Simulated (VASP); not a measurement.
# TiNi (P1) in VASP: reference runs

How does TiNi come out in PBE? The cell is run as given.

All numbers are computed with VASP 6.6.1; they aren't measurements. Logs are shortened: lines on timing, memory, paths and dates and some standing lists are left out, and cuts for length are marked.

### 1 The cell of the first run

The typed cell holds 4 atoms: a = 4.086 Å, b = 2.856 Å, c = 4.587 Å, α = 90.00°, β = 90.00°, γ = 90.00°.

The cell comes from a database or a generator and needn't be the stable form of this composition.

### 2 Single point, PBE, collinear spin, ferromagnetic start (atom 1 moved 1.20 Å)

The input, INCAR:

```
PREC = Accurate
ENCUT = 520
EDIFF = 1E-7
ISMEAR = -1
SIGMA = 0.05
LREAL = F
LASPH = T
NELM = 120
ALGO = Normal
ISIF = 2
LWAVE = F
LCHARG = T
ISPIN = 2
MAGMOM = 1 1 1 1
LORBIT = 11
LMAXMIX = 4
GGA = PE
LELF = T
LVHAR = T
NBANDS = 34
```

The input, KPOINTS:

```
Automatic mesh
0
Gamma
  7 9 6
```

The input, POSCAR:

```
TiNi
1.0
    4.0860423500      0.0000000000      0.0000000000
    0.0000000000      2.8562042400      0.0000000000
    0.0000000000      0.0000000000      4.5867576300
Ti Ni
2 2
Direct
    0.2249608200      0.2058497800      0.7923196900
    0.7583463900      0.5980500700      0.2521654800
    0.2583463900      0.0980500700      0.1567830100
    0.7583463900      0.0980500700      0.7987318300
```

Potentials or basis: VASP PAW PBE potentials, release 64 (Ti_sv, Ni).

Command:

```
$ cat potpaw_PBE.64/Ti_sv/POTCAR potpaw_PBE.64/Ni/POTCAR > POTCAR
$ mpirun -np 1 vasp_std > vasp.out
```

OUTCAR:

```text
PREC = Accurate
   ENCUT = 520
   EDIFF = 1E-7
   ISMEAR = -1
   LREAL = F
   LASPH = T
   NELM = 120
   ISIF = 2
   ISPIN = 2
   LORBIT = 11
   GGA = PE

 ion  position               nearest neighbor table
   1  0.225  0.206  0.792-   3 1.71   4 1.93   4 2.20   3 2.93
   2  0.758  0.598  0.252-   4 2.52   4 2.52   3 2.53   3 2.53   3 2.53   3 2.53   4 2.89   4 2.89

   3  0.258  0.098  0.157-   1 1.71   2 2.53   2 2.53   2 2.53   2 2.53   4 2.62   4 2.62   1 2.93

   4  0.758  0.098  0.799-   1 1.93   1 2.20   2 2.52   2 2.52   3 2.62   3 2.62   2 2.89   2 2.89

  LATTYP: Found a simple orthorhombic cell.
 ALAT       =     2.8562042400
 B/A-ratio  =     1.4305847925
 C/A-ratio  =     1.6058927320

  Lattice vectors:

 A1 = (   0.0000000000,  -2.8562042400,   0.0000000000)
 A2 = (   4.0860423500,   0.0000000000,   0.0000000000)
 A3 = (   0.0000000000,   0.0000000000,   4.5867576300)

Analysis of symmetry for initial positions (statically):
=====================================================================
 Subroutine PRICEL returns:
 Original cell was already a primitive cell.

 Routine SETGRP: Setting up the symmetry group for a
 simple orthorhombic supercell.

 Subroutine GETGRP returns: Found  1 space group operations
 (whereof  1 operations were pure point group operations)
 out of a pool of  8 trial point group operations.

The static configuration has the point symmetry C_1 .

Analysis of symmetry for dynamics (positions and initial velocities):
=====================================================================
 Subroutine PRICEL returns:
 Original cell was already a primitive cell.

 Routine SETGRP: Setting up the symmetry group for a
 simple orthorhombic supercell.

 Subroutine GETGRP returns: Found  1 space group operations
 (whereof  1 operations were pure point group operations)
 out of a pool of  8 trial point group operations.

The dynamic configuration has the point symmetry C_1 .

Analysis of structural, dynamic, and magnetic symmetry:
=====================================================================
 Subroutine PRICEL returns:
 Original cell was already a primitive cell.

 Routine SETGRP: Setting up the symmetry group for a
 simple orthorhombic supercell.

 Subroutine GETGRP returns: Found  1 space group operations
 (whereof  1 operations were pure point group operations)
 out of a pool of  8 trial point group operations.

The overall configuration has the point symmetry C_1 .

 Subroutine INISYM returns: Found  1 space group operations
 (whereof  1 operations are pure point group operations),
 and found     1 'primitive' translations

----------------------------------------------------------------------------------------

                                     Primitive cell

  volume of cell :      53.5301

  direct lattice vectors                    reciprocal lattice vectors
     4.086042350  0.000000000  0.000000000     0.244735594  0.000000000  0.000000000
     0.000000000  2.856204240  0.000000000     0.000000000  0.350115018  0.000000000
     0.000000000  0.000000000  4.586757630     0.000000000  0.000000000  0.218018932

  length of vectors
     4.086042350  2.856204240  4.586757630     0.244735594  0.350115018  0.218018932

  position of ions in fractional coordinates (direct lattice)
     0.224960820  0.205849780  0.792319690
     0.758346390  0.598050070  0.252165480
     0.258346390  0.098050070  0.156783010
     0.758346390  0.098050070  0.798731830

  ion indices of the primitive-cell ions
   primitive index   ion index
                 1           1
                 2           2
                 3           3
                 4           4

----------------------------------------------------------------------------------------

 KPOINTS: Automatic mesh

Automatic generation of k-mesh.
 Grid dimensions read from file:
 generate k-points for:    7    9    6

 Generating k-lattice:

  Cartesian coordinates                     Fractional coordinates (reciprocal lattice)
     0.034962228  0.000000000  0.000000000     0.142857143  0.000000000  0.000000000
     0.000000000  0.038901669  0.000000000     0.000000000  0.111111111  0.000000000
     0.000000000  0.000000000  0.036336489     0.000000000  0.000000000  0.166666667

  Length of vectors
     0.034962228  0.038901669  0.036336489

  Shift w.r.t. Gamma in fractional coordinates (k-lattice)
     0.000000000  0.000000000  0.000000000

 Subroutine IBZKPT returns following result:
 ===========================================

 Found    190 irreducible k-points:

 Following reciprocal coordinates:
            Coordinates               Weight
  0.000000  0.000000  0.000000      1.000000
  0.142857  0.000000  0.000000      2.000000
  0.285714  0.000000  0.000000      2.000000
  0.428571  0.000000  0.000000      2.000000
  0.000000  0.111111  0.000000      2.000000
  0.142857  0.111111  0.000000      2.000000
[... 16 lines left out ...]
 -0.285714  0.333333  0.000000      2.000000
  0.428571  0.333333  0.000000      2.000000
 [... further k-points ...]
   k-points           NKPTS =    190   k-points in BZ     NKDIM =    190   number of bands    NBANDS=     34
   number of dos      NEDOS =    301   number of ions     NIONS =      4
   total plane-waves  NPLWV =  25920
   dimension x,y,z NGX =    30 NGY =   24 NGZ =   36
   dimension x,y,z NGXF=    60 NGYF=   48 NGZF=   72
   ions per type =               2   2
   NGX,Y,Z   is equivalent  to a cutoff of  12.21, 13.97, 13.05 a.u.
   NGXF,Y,Z  is equivalent  to a cutoff of  24.41, 27.94, 26.10 a.u.
 SYSTEM =  unknown system
   PREC   = accura    normal or accurate (medium, high low for compatibility)
   ISTART =      0    job   : 0-new  1-cont  2-samecut
   ICHARG =      2    charge: 1-file 2-atom 10-const
   ISPIN  =      2    spin polarized calculation?
   LNONCOLLINEAR =      F non collinear calculations
   LSORBIT =      F    spin-orbit coupling
   LASPH  =      T    aspherical Exc in radial PAW
   ENCUT  =  520.0 eV  38.22 Ry    6.18 a.u.   7.60  5.31  8.53*2*pi/ulx,y,z
   NELM   =    120;   NELMIN=  2; NELMDL= -5     # of ELM steps
   EDIFF  = 0.1E-06   stopping-criterion for ELM
   LREAL  =      F    real-space projection
   EDIFFG = 0.1E-05   stopping-criterion for IOM
   NSW    =      0    number of steps for IOM
   IBRION =     -1    ionic relax: 0-MD 1-quasi-New 2-CG
   NFREE  =      0    steps in history (QN), initial steepest desc. (CG)
   ISIF   =      2    stress and relaxation
   ISYM   =      2    0-nonsym 1-usesym 2-fastsym
   POTIM  = 0.5000    time-step for ionic-motion
   TEBEG  =    0.0;   TEEND  =   0.0 temperature during run
   PSTRESS=    0.0 pullay stress
   NELECT =      44.0000    total number of electrons
   NUPDOWN=      -1.0000    fix difference up-down
   EMIN   =  10.00;   EMAX   =-10.00  energy-range for DOS
   EFERMI =   0.00;   METHOD = LEGACY
   ISMEAR =    -1;   SIGMA  =   0.05  broadening in eV -4-tet -1-fermi 0-gaus
   EFERMI_NEDOS =   21; number of points for ismear=-14 and -15
   IALGO  =     38    algorithm
   IMIX   =      4    mixing-type and parameters
     AMIX     =   0.40;   BMIX     =  1.00
     AMIX_MAG =   1.60;   BMIX_MAG =  1.00
  volume/ion in A,a.u.               =      13.38        90.31
  Fermi-wavevector in a.u.,A,eV,Ry     =   1.533533  2.897957 31.997134  2.351723
  Thomas-Fermi vector in A             =   2.640587
   LORBIT       =     11    0 simple, 1 ext, 2 COOP (PROOUT), +10 PAW based schemes
   GGA     = PE    functional components
   LHFCALC =     F    Hartree Fock is set to
   AEXX    =    0.0000 exact exchange contribution
   IVDW    =     0    specifies the selected vdW correction
   LEPSILON=     F    determine dielectric tensor
   LRPA    =     F    only Hartree local field effects (RPA)
 spin polarized calculation
  energy-cutoff  :      520.00
  volume of cell :       53.53
 maximum number of plane-waves:      1457
   NGX = 15   NGY = 11   NGZ = 17

 number of electron      43.9999978 magnetization      -0.0039417

 number of electron      43.9999978 magnetization       0.0004062

 Free energy of the ion-electron system (eV)
  ---------------------------------------------------
  ext. energy  EPLUGINS =         0.00000000
  ---------------------------------------------------
  free energy    TOTEN  =       -22.85107610 eV

  energy without entropy =      -22.81361930  energy(sigma->0) =      -22.83234770

 E-fermi :   9.7035     XC(G=0): -12.2837

 val. band max:        9.6999104614   @ k =   0.2857   0.3333   0.1667
 cond. band min:       9.7079157517   @ k =   0.0000   0.1111   0.3333
 fundamental gap:      0.0080052902
 Fermi energy:         9.7035444505

 spin component 1

 k-point     1 :       0.0000    0.0000    0.0000
  band No.  band energies     occupation
      1     -47.4247      1.00000
      2     -47.3916      1.00000
      3     -24.0874      1.00000
      4     -23.8692      1.00000
      5     -23.7013      1.00000
      6     -23.6550      1.00000
[... 26 lines left out ...]
     33      18.1978      0.00000
     34      18.6139      0.00000

 k-point     2 :       0.1429    0.0000    0.0000
  band No.  band energies     occupation
      1     -47.4222      1.00000
      2     -47.3917      1.00000
      3     -24.0868      1.00000
      4     -23.8846      1.00000
      5     -23.7021      1.00000
      6     -23.6618      1.00000
[... 26 lines left out ...]
     33      18.1152      0.00000
     34      18.2462      0.00000
[... 775 lines left out ...]
     33      16.4275      0.00000
     34      18.2766      0.00000

 k-point    24 :       0.4286    0.3333    0.0000
  band No.  band energies     occupation
      1     -47.3730      1.00000
      2     -47.3568      1.00000
      3     -24.0586      1.00000
      4     -23.9149      1.00000
      5     -23.7109      1.00000
      6     -23.6775      1.00000
[... 26 lines left out ...]
     33      16.9228      0.00000
     34      17.3447      0.00000

 [... further k-points ...]

 spin component 2

 k-point     1 :       0.0000    0.0000    0.0000
  band No.  band energies     occupation
      1     -47.4247      1.00000
      2     -47.3916      1.00000
      3     -24.0874      1.00000
      4     -23.8692      1.00000
      5     -23.7013      1.00000
      6     -23.6549      1.00000
[... 26 lines left out ...]
     33      18.1978      0.00000
     34      18.6139      0.00000

 k-point     2 :       0.1429    0.0000    0.0000
  band No.  band energies     occupation
      1     -47.4221      1.00000
      2     -47.3917      1.00000
      3     -24.0869      1.00000
      4     -23.8846      1.00000
      5     -23.7021      1.00000
      6     -23.6617      1.00000
[... 26 lines left out ...]
     33      18.1153      0.00000
     34      18.2462      0.00000
[... 775 lines left out ...]
     33      16.4275      0.00000
     34      18.2767      0.00000

 k-point    24 :       0.4286    0.3333    0.0000
  band No.  band energies     occupation
      1     -47.3728      1.00000
      2     -47.3568      1.00000
      3     -24.0586      1.00000
      4     -23.9149      1.00000
      5     -23.7108      1.00000
      6     -23.6774      1.00000
[... 26 lines left out ...]
     33      16.9228      0.00000
     34      17.3448      0.00000

 [... further k-points ...]

------------------------ aborting loop because EDIFF is reached ----------------------------------------

  FORCE on cell =-STRESS in cart. coord.  units (eV):
  Direction    XX          YY          ZZ          XY          YZ          ZX
  --------------------------------------------------------------------------------------
  -------------------------------------------------------------------------------------
  Total       18.6839763      3.3891618     22.0956249      0.4713420     -4.5618208      1.7533801
  in kB      559.2190727    101.4390018    661.3311147     14.1074599   -136.5371673     52.4793865
  external PRESSURE =     440.6630631 kB  Pullay stress =       0.0000000 kB

 VOLUME and BASIS-vectors are now :
 -----------------------------------------------------------------------------
  energy-cutoff  :      520.00
  volume of cell :       53.53
      direct lattice vectors                 reciprocal lattice vectors
     4.086042350  0.000000000  0.000000000     0.244735594  0.000000000  0.000000000
     0.000000000  2.856204240  0.000000000     0.000000000  0.350115018  0.000000000
     0.000000000  0.000000000  4.586757630     0.000000000  0.000000000  0.218018932

 POSITION                                       TOTAL-FORCE (eV/Angst)
 -----------------------------------------------------------------------------------
      0.91920      0.58795      3.63418         2.267301      4.406528    -14.201063
      3.09864      1.70815      1.15662        -0.111744     -0.070072      1.848954
      1.05561      0.28005      0.71913         1.141937     -2.656893     13.259528
      3.09864      0.28005      3.66359        -3.297495     -1.679563     -0.907419
 -----------------------------------------------------------------------------------
    total drift:                                0.000461      0.000566     -0.001594

  FREE ENERGIE OF THE ION-ELECTRON SYSTEM (eV)
  ---------------------------------------------------
  free  energy   TOTEN  =       -22.8510761004 eV

  energy  without entropy=      -22.8136192952  energy(sigma->0) =      -22.83234770

 total charge

# of ion       s       p       d       tot
------------------------------------------
    1        2.295   6.213   2.511  11.019
    2        2.228   6.161   1.879  10.269
    3        0.655   0.635   8.619   9.908
    4        0.625   0.524   8.503   9.652
--------------------------------------------------
tot          5.803  13.533  21.512  40.848

 magnetization (x)

# of ion       s       p       d       tot
------------------------------------------
    1       -0.000   0.000  -0.000  -0.000
    2        0.000   0.000   0.000   0.000
    3        0.000   0.000   0.000   0.000
    4        0.000   0.000   0.000   0.000
--------------------------------------------------
tot          0.000   0.000   0.000   0.000
```

Wall time 8.5 min (1 thread of AMD EPYC 9R45 (Zen 5), shared host); peak memory 0.52 GiB.

Results:

```
Free energy                                           : -22.8511 eV
Pressure                                              : 44.1 GPa
Largest force                                         : 15.041 eV/Å
Band gap on the k mesh                                : none (metal or under the smearing width)
Net moment                                            : 0.00 μB per cell
Valence electrons inside the program's atomic spheres : Ti 11.02, 10.27; Ni 9.91, 9.65
```

Forces in eV/Å, atoms in the order of the input:
```
Ti    2.267   4.407 -14.201
Ti   -0.112  -0.070   1.849
Ni    1.142  -2.657  13.260
Ni   -3.297  -1.680  -0.907
```

Caveat: the pressure on the cell as given is tens of GPa; forces of over 1 eV/Å show positions far from the minimum, so gaps and moduli don't describe the material at rest.
